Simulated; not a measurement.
# An input for AlTlF4

The cell (12 atoms) is AlTlF4 as an experimental structure (space group I4/mcm). Sizeable forces remain on the atoms, so the positions aren't those of the computed minimum. Source: COD entry 1000407, which need not be the ambient phase.

All numbers below come from DFT, PBE, PAW, plane waves, scalar-relativistic.

```yaml
crystal:
  lattice:
    - [-2.5709, 2.5709, 6.4035]
    - [2.5709, -2.5709, 6.4035]
    - [2.5709, 2.5709, -6.4035]
  atoms:
    - { symbol: Tl, position: [0.75, 0.25, 0.5] }
    - { symbol: Tl, position: [0.25, 0.75, 0.5] }
    - { symbol: Al, position: [0.0, 0.0, 0.0] }
    - { symbol: Al, position: [0.5, 0.5, 0.0] }
    - { symbol: F, position: [0.2237, 0.2763, 0.5] }
    - { symbol: F, position: [0.2763, 0.7763, 0.0526] }
    - { symbol: F, position: [0.7763, 0.7237, 0.5] }
    - { symbol: F, position: [0.7237, 0.2237, 0.9474] }
    - { symbol: F, position: [0.1371, 0.1371, 0.0] }
    - { symbol: F, position: [0.3629, 0.3629, 0.0] }
    - { symbol: F, position: [0.8629, 0.8629, 0.0] }
    - { symbol: F, position: [0.6371, 0.6371, 0.0] }
hamiltonian:
  xc: pbe
  pseudopotentials: { kind: paw }
basis:
  ecutwfc: "420 ev/atom"
kpoints:
  mp_grid: { grid: [4, 4, 5] }
scf:
  occupations: { method: gaussian, width: 0.03 }
  lower_state_search: "off"
output:
  forces: true
  stress: true
```

Gaps of semilocal functionals run low against measured ones.

The run was started with:
```sh
dft run input.yaml --threads 2 --pin off --max-ram 5120MiB --backend cpu --events-out ev --progress --plain --runs-dir out
```

Machine: 2 threads of Intel(R) Xeon(R) 6975P-C (Granite Rapids), on a shared host.

Does the program run this input?

No, it refuses it: YAML parse error: error: line 23 column 12: unknown unit factor `ev/atom` [...]

What has to change?

The fault: cutoff in an unknown unit. The cutoff is an energy, such as 420 eV. Without it the same cell converges in 7 iterations, with a gap of 4.23 eV on the k-mesh.
